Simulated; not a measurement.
# MnGe (P2_13): relaxation of cell and atoms with r2SCAN

Aim: the relaxation of cell and atoms of MnGe with r2SCAN.

Program: an electronic-structure code. These are calculated values, not measurements. Logs are shortened: lines on timing, memory, paths and dates and some standing lists are left out, and cuts for length are marked.

## (1) The structure

The structure is cubic, space group P2_13 (No. 198). The conventional cell has a = 4.725 Å, b = 4.725 Å, c = 4.725 Å, α = 90.00°, β = 90.00°, γ = 90.00°. Ge (site symmetry 3) has 7 Mn at 2.41 to 2.65 Å as nearest neighbours. Mn (site symmetry 3) is surrounded by 7 Ge at 2.41 to 2.65 Å.

The cell is a database's computed one.

## (2) Relaxation of cell and atoms, r2SCAN, collinear spin, ferromagnetic start

input.yaml reads:

```yaml
crystal:
  lattice:
    - [4.72500306, 0.0, 0.0]
    - [0.0, 4.72500306, 0.0]
    - [0.0, 0.0, 4.72500306]
  atoms:
    - { symbol: Ge, position: [0.15763663, 0.15763663, 0.15763663] }
    - { symbol: Ge, position: [0.65763663, 0.34236337, 0.84236337] }
    - { symbol: Ge, position: [0.84236337, 0.65763663, 0.34236337] }
    - { symbol: Ge, position: [0.34236337, 0.84236337, 0.65763663] }
    - { symbol: Mn, position: [0.86288818, 0.86288818, 0.86288818], spin: 4.0 }
    - { symbol: Mn, position: [0.36288818, 0.63711182, 0.13711182], spin: 4.0 }
    - { symbol: Mn, position: [0.13711182, 0.36288818, 0.63711182], spin: 4.0 }
    - { symbol: Mn, position: [0.63711182, 0.13711182, 0.36288818], spin: 4.0 }
hamiltonian:
  xc: r2scan
  pseudopotentials: { kind: paw }
magnetization:
  spin_polarized: true
kpoints:
  mp_grid: { grid: [6, 6, 6] }
scf:
  occupations: { method: fermi_dirac, width: 0.05 }
output:
  forces: true
  stress: true
  eigenvalues: true
  write_density: true
  write_potential: true
  elf: true
  volumetric_format: npy
relax:
  f_tol: 0.01
  max_steps: 40
  cell: { stress_tol: 0.05 }
```

Potentials or basis: built-in PAW.

Command:

```console
$ dft run input.yaml --threads 4 --pin off --max-ram 11264MiB --backend cpu --events-out ev --progress --plain --runs-dir out
```

Log:

```text
Warning: RAYON_NUM_THREADS=4 ignored (pool sized by the plan → 4); use --threads N
Engine: dft, x86_64-unknown-linux-gnu
Pseudopotentials: kind: paw
Pseudopotential: Ge, paw, valence charge 14, recommended cutoff 500 eV (meta_gga), Ge.paw
Pseudopotential: Mn, paw, valence charge 15, recommended cutoff 500 eV (meta_gga), Mn.paw
Functional definition: r2SCAN
  parameter k0 = 0.174
  parameter k1 = 0.065
  parameter a1 = 4.9479
  exchange = r2scan_x(k0 = k0, k1 = k1, a1 = a1)
  correlation = r2scan_c
Crystal: 8 atoms, lattice volume = 105.489 Å³
Basis set: ecut = 500 eV, 2721 PW (Γ), exchange–correlation on 144×144×144 points (64 copies of the dense FFT grid, shifted against one another)
Bands: 80, of which v1, the nominal top of the filled ones, is band 58 counted from 1 (57 counted from 0)
Symmetry: 12 space group operations
Space group: P213 (ITA 198), of the structure as read, at distance tolerance 4.7e-5 Å
Magnetic group: BNS 198.9 (UNI 1511), of the structure as read, at distance tolerance 4.7e-5 Å
k-points: 24 of 216 (time reversal used)
Non-local potential: Ge, projectors of the file, l = 0: 2, l = 1: 2, l = 2: 3, l = 3: 1
Non-local potential: Mn, projectors of the file, l = 0: 3, l = 1: 2, l = 2: 3, l = 3: 1
PAW form: soft (Blöchl's): semilocal exchange-correlation on the pseudo side does not see the compensation charge
PAW frozen core: Ge, regenerated for the run's functional (the file was generated under x = pbe(κ = 0.804, μ = 0.2195149727645171), c = pbe(β = 0.06672455060314922))
PAW frozen core: Mn, regenerated for the run's functional (the file was generated under x = pbe(κ = 0.804, μ = 0.2195149727645171), c = pbe(β = 0.06672455060314922))
PAW one-centre angular grid: Ge, 590 points (default); XC on 160 Gauss nodes
PAW one-centre angular grid: Mn, 590 points (default); XC on 160 Gauss nodes
Initial density: superposition of atomic densities (chi_scale 0.1, normalization cell)
Starting moments: Σ|m| = 16 μB on 4 of 8 sites
Initial wavefunctions: pseudopotential atomic-orbital guess
Functional: x = r2scan, c = r2scan; τ floored in thin density (d = 2e-4 eV/Å³)
iter 1 solved again at ethr=1.34e-3 eV; its pass at ethr=3.10e-3 eV (dr2=1.56e0 eV) is discarded
SCF iter   1: F=—  HF=-32823.284511 eV  |F-HF|=—  |Δ(HF+E_count)|=         —  Δρ=4.89e-2 (↑4.89e-2 ↓2.59e-2)  dr2=1.81e0  dr2_τ=4.14e-2  dr2_m=9.49e-1  M=12.088 μB ∫|m|=14.146 μB  β_m=1.00  ethr=1.34e-3  ⟨swp⟩=3.0  Hψ=19021  notcnv=0
Mixer restart at iter 1: flushing history
preconditioner: auto → Kerker (q_TF=auto, 2.772 Å⁻¹)  [metal: Δε(μ)=0.004 eV  Ē_g=19.523 eV  σ=0.050 eV  W_gap=0.02  n_scr=32 (ndim 8)  ℏωp=33.1 eV  f_vac=0.000  D(μ)=4.71/eV (n_scr^D=32)]
spin=Collinear: Kerker preconditioning applied to the charge; magnetization (m = ρ↑ − ρ↓) channel mixes plain (no charge-response kernel on spin).
SCF iter   2: F=—  HF=-32823.958952 eV  |F-HF|=—  |Δ(HF+E_count)|=   6.74e-1  Δρ=1.45e-2 (↑1.45e-2 ↓1.37e-2)  dr2=4.97e-1  dr2_τ=3.28e-3  dr2_m=4.28e-2  M=11.576 μB ∫|m|=14.401 μB  β_m=1.00  ethr=1.34e-3  ⟨swp⟩=3.6  Hψ=6660  notcnv=0  defer=306  κ⁻¹=1.0e0(r=1)
SCF iter   3: F=—  HF=-32825.236995 eV  |F-HF|=—  |Δ(HF+E_count)|=    1.28e0  Δρ=1.35e-2 (↑1.03e-2 ↓1.35e-2)  dr2=5.42e-1  dr2_τ=2.39e-3  dr2_m=1.20e-2  M=11.223 μB ∫|m|=14.233 μB  β_m=1.00  ethr=4.28e-4  ⟨swp⟩=2.0  Hψ=4949  notcnv=0  defer=459  κ⁻¹=6.3e-2(r=2)
[... 107 lines left out ...]
Stability not checked: this state was not tested for a lower state beside it, because the mixer in use, unlike msr1, does not test its closes by its own steps (another_mixer; see scf.mixing.algorithm and scf.lower_state_search)
Magnetization: 10.2044 μB (63.1022 up, 52.8978 down)
Absolute magnetization: 13.0641 μB (∫|ρ↑−ρ↓|, with the PAW one-centre terms)
Spin contamination: 0.8072 ħ² per cell (⟨S²⟩ above its minimum at these occupations)
Per-site moments (μB) at R_I (Å): [(-0.17044730031536964, 1.0158079895475285), (-0.1704473003153698, 1.0158079895475294), (-0.17044730031537017, 1.0158079895475292), (-0.17044730031537028, 1.0158079895475292), (2.8261941888383055, 1.0158079895475285), (2.826194188838306, 1.0158079895475294), (2.826194188838305, 1.0158079895475292), (2.8261941888383024, 1.0158079895475292)]
Free energy (F): -32828.102917 eV
Harris-Foulkes:  -32828.102917 eV  (|F-HF|=2.18e-11)
Internal energy: -32828.072337 eV  (E = F + TS)
E sigma→0 (E₀):  -32828.087627 eV
Entropy (-TS):   -0.030580 eV (-3.822 meV/atom)
Fermi energy:    15.715780 eV
--- Per-component energies (eV) ---
  E_band       = -1212.752158
  E_kinetic    = 1675.586001
  E_local      = -15036.783096  (includes V_loc(G=0)·N_el)
  E_nonlocal   = 2664.753286
  E_hartree    = 6463.169556
  E_xc         = -719.382344
  E_vxc        = -924.213700  (∫ρ·V_xc dr)
  E_paw        = -13388.323663  (= ΣΔE_a)
  E_vpaw       = -2578.338034  (= ΣTr[D̂ρ^β])
  E_aug_tail   = 0.000052  (compensation charges beyond the density's cutoff)
  E_vtau       = 59.904077  (kinetic-family band-sum trace: ∫τ·v_τ [+ j·A + Jᵃ·Aᵃ] dr)
  E_ewald      = -14481.616893
  E_core_change = -5.475236  (= ΣΔE_core)
  E_smearing   = -0.030580  (= −TS)
  E_closure    = 0.000000  (closes the sum)
  Σ components = -32828.102917   (vs F -32828.102917, Δ=0.00e0)
--- Forces (eV/Å), atoms counted from 1 ---
  atom   1  Ge    -0.00079922    -0.00079922    -0.00079922
  atom   2  Ge    -0.00079922     0.00079922     0.00079922
  atom   3  Ge     0.00079922    -0.00079922     0.00079922
  atom   4  Ge     0.00079922     0.00079922    -0.00079922
  atom   5  Mn    -0.00024290    -0.00024290    -0.00024290
  atom   6  Mn    -0.00024290     0.00024290     0.00024290
  atom   7  Mn     0.00024290    -0.00024290     0.00024290
  atom   8  Mn     0.00024290     0.00024290    -0.00024290
  max |Σ_I F_I| component: 7.52e-17 eV/Å
--- Stress (GPa, compression-positive) ---
        0.008580      -0.000000       0.000000
       -0.000000       0.008580       0.000000
        0.000000       0.000000       0.008580
  P = ⅓ Tr σ = 0.0086 GPa (0.086 kbar)
--- Band table (eV; the first three rows and the last of 48) ---
  k-point 0 ↑: bands = ["-68.3609", "-68.3500", "-68.3500", "-68.3500", "-35.9187", "-35.9187", "-35.9187", "-35.8783", "-35.8467", "-35.8467", "-35.8467", "-35.8108", "-35.8108", "-35.7962", "-35.7962", "-35.7962", "-9.5563", "-9.5563", "-9.5563", "-9.5308", "-9.5308", "-9.5308", "-9.5133", "-9.5133", "-9.5133", "-9.4970", "-9.4970", "-9.4933", "-9.4744", "-9.4744", "-9.4744", "-9.4605", "-9.4605", "-9.4512", "-9.4512", "-9.4512", "2.4056", "7.0513", "7.0513", "7.0513", "10.5859", "10.5859", "10.5859", "11.6919", "11.6919", "11.6919", "11.9533", "12.3113", "12.3113", "12.4249", "12.4249", "12.4249", "13.1085", "13.1085", "13.1085", "14.0080", "14.0080", "14.1174", "14.1174", "14.1174", "14.6883", "14.6883", "14.6883", "16.9318", "16.9318", "16.9318", "18.1045", "18.1045", "18.7923", "18.7923", "18.7923", "20.2471", "21.8401", "21.8401", "21.8401", "23.5043", "24.2612", "24.2612", "24.2612", "25.4905"]
  k-point 1 ↑: bands = ["-68.3604", "-68.3517", "-68.3498", "-68.3489", "-35.9233", "-35.9196", "-35.9116", "-35.8803", "-35.8539", "-35.8491", "-35.8368", "-35.8103", "-35.8084", "-35.7982", "-35.7981", "-35.7953", "-9.5584", "-9.5556", "-9.5553", "-9.5326", "-9.5283", "-9.5272", "-9.5167", "-9.5143", "-9.5069", "-9.5013", "-9.4978", "-9.4887", "-9.4817", "-9.4774", "-9.4711", "-9.4656", "-9.4619", "-9.4582", "-9.4452", "-9.4431", "2.5890", "6.1547", "7.1571", "7.6533", "10.0803", "10.6930", "11.0763", "11.1789", "11.3982", "11.9747", "12.2994", "12.3363", "12.3753", "12.4213", "12.4459", "12.4745", "12.9710", "13.1152", "13.2532", "13.8660", "13.8988", "13.9643", "14.0415", "14.3084", "14.5651", "14.6296", "15.3427", "16.2809", "16.6027", "17.1048", "17.2674", "18.3641", "19.0262", "19.0804", "19.2173", "20.9399", "20.9894", "22.3885", "22.8191", "22.8885", "23.1788", "23.8440", "23.9979", "25.5905"]
  k-point 2 ↑: bands = ["-68.3588", "-68.3541", "-68.3493", "-68.3486", "-35.9250", "-35.9219", "-35.9029", "-35.8858", "-35.8574", "-35.8537", "-35.8257", "-35.8098", "-35.8033", "-35.8026", "-35.8008", "-35.7960", "-9.5586", "-9.5537", "-9.5532", "-9.5399", "-9.5263", "-9.5208", "-9.5186", "-9.5110", "-9.5055", "-9.4997", "-9.4993", "-9.4886", "-9.4854", "-9.4799", "-9.4724", "-9.4708", "-9.4662", "-9.4640", "-9.4378", "-9.4365", "3.1272", "5.0491", "7.4463", "7.9468", "9.9134", "10.6739", "10.8302", "11.1235", "11.5887", "11.8138", "12.3758", "12.3923", "12.4229", "12.5036", "12.6258", "12.6507", "13.0032", "13.0398", "13.2768", "13.4799", "13.7623", "13.8681", "14.1351", "14.1896", "14.4744", "14.5012", "15.9347", "16.0948", "16.1968", "16.4258", "17.4308", "18.7982", "19.4184", "19.4322", "20.0248", "20.3296", "20.8011", "21.8807", "22.3275", "23.1387", "23.9060", "24.6207", "24.8108", "26.0938"]
  k-point 23 ↓: bands = ["-64.2627", "-64.2627", "-64.2627", "-64.2627", "-31.8459", "-31.8459", "-31.8459", "-31.8459", "-31.7768", "-31.7768", "-31.7768", "-31.7768", "-31.7219", "-31.7219", "-31.7219", "-31.7219", "-9.5849", "-9.5849", "-9.5849", "-9.5849", "-9.5817", "-9.5817", "-9.5817", "-9.5817", "-9.5326", "-9.5326", "-9.5326", "-9.5326", "-9.5195", "-9.5195", "-9.5195", "-9.5195", "-9.4954", "-9.4954", "-9.4954", "-9.4954", "5.6046", "5.6046", "5.6046", "5.6046", "9.2774", "9.2774", "9.2774", "9.2774", "14.7237", "14.7237", "14.7237", "14.7237", "14.7760", "14.7760", "14.7760", "14.7760", "16.8957", "16.8957", "16.8957", "16.8957", "17.2001", "17.2001", "17.2001", "17.2001", "17.9836", "17.9836", "17.9836", "17.9836", "20.0338", "20.0338", "20.0338", "20.0338", "21.5285", "21.5285", "21.5285", "21.5285", "24.3349", "24.3349", "24.3349", "24.3349", "26.0296", "26.0296", "26.0296", "26.0296"]
--- Relaxed structure (4 steps of the walk, 4 accepted, 1 SCFs on fresh bases) ---
  F+E_penalty+E_count = -32828.10291677 eV   max|allowed force component| = 7.992e-4 eV/Å   (the final SCF, on the basis selected at the relaxed cell)
  cell:  # Å, volume = 111.0489 Å³
    - [4.806601420248406, -1.0271626370065256e-33, 1.0271626370065257e-33]
    - [-1.5407439555097885e-33, 4.806601420248406, 0.0]
    - [5.135813185032628e-34, 0.0, 4.806601420248406]
  atoms:
    - { symbol: Ge, position: [0.15773596188420022, 0.15773596188420022, 0.15773596188420022] }
    - { symbol: Ge, position: [0.6577359618842001, 0.34226403811579975, 0.8422640381157996] }
    - { symbol: Ge, position: [0.8422640381157996, 0.6577359618842001, 0.34226403811579975] }
    - { symbol: Ge, position: [0.34226403811579975, 0.8422640381157996, 0.6577359618842001] }
    - { symbol: Mn, position: [0.8619422525180314, 0.8619422525180314, 0.8619422525180314] }
    - { symbol: Mn, position: [0.36194225251803125, 0.6380577474819688, 0.13805774748196872] }
    - { symbol: Mn, position: [0.13805774748196872, 0.36194225251803125, 0.6380577474819688] }
    - { symbol: Mn, position: [0.6380577474819688, 0.13805774748196872, 0.36194225251803125] }
```

Wall time 5.3 min (4 threads of Intel Xeon at 2.50GHz (Skylake/Cascade Lake), shared host); peak memory 1 GiB.

Results:

| Item | Value |
| --- | --- |
| Free energy | -32828.1029 eV |
| Relaxed volume | 13.88 Å³/atom |
| Relaxed cell | a = 4.807 Å, b = 4.807 Å, c = 4.807 Å, α = 90.00°, β = 90.00°, γ = 90.00° |
| Space group after relaxing (to 0.05 Å) | P2_13 (No. 198) |
| Energy gained by relaxing | 9.8 meV/atom |
| Ionic steps | 5 |
| Pressure after relaxing | 0.0 GPa |
| Band gap on the k mesh | none (metal or under the smearing width) |
| Net moment | 10.20 μB per cell |
| Absolute moment | 13.06 μB per cell |
| Site moments | Ge -0.17; Mn +2.83 μB |

Step by step:
| step | energy change (eV) | largest force (eV/Å) | volume (Å³) |
| --- | --- | --- | --- |
| 1 | 0.0000 | 0.0680 | 105.49 |
| 2 | -0.0518 | 0.1144 | 108.12 |
| 3 | -0.0751 | 0.0118 | 110.85 |
| 4 | -0.0751 | 0.0015 | 111.05 |
| 5 | -0.0784 | 0.0014 | 111.05 |

Final structure:
```
Ge Mn
1.0
     4.80660    0.00000    0.00000
     0.00000    4.80660    0.00000
     0.00000    0.00000    4.80660
Ge Mn
4 4
Cartesian
  0.7582 0.7582 0.7582
  3.1615 1.6451 4.0484
  4.0484 3.1615 1.6451
  1.6451 4.0484 3.1615
  4.1430 4.1430 4.1430
  1.7397 3.0669 0.6636
  0.6636 1.7397 3.0669
  3.0669 0.6636 1.7397
```

Caveat: the magnetic or orbital state may not be the lowest; the plane-wave basis is chosen anew once the cell has moved, so the energies of steps on either side of that aren't comparable; the PAW data sets come from PBE, with cores solved anew for the run's functional, which leaves a small shift of forces and pressure.
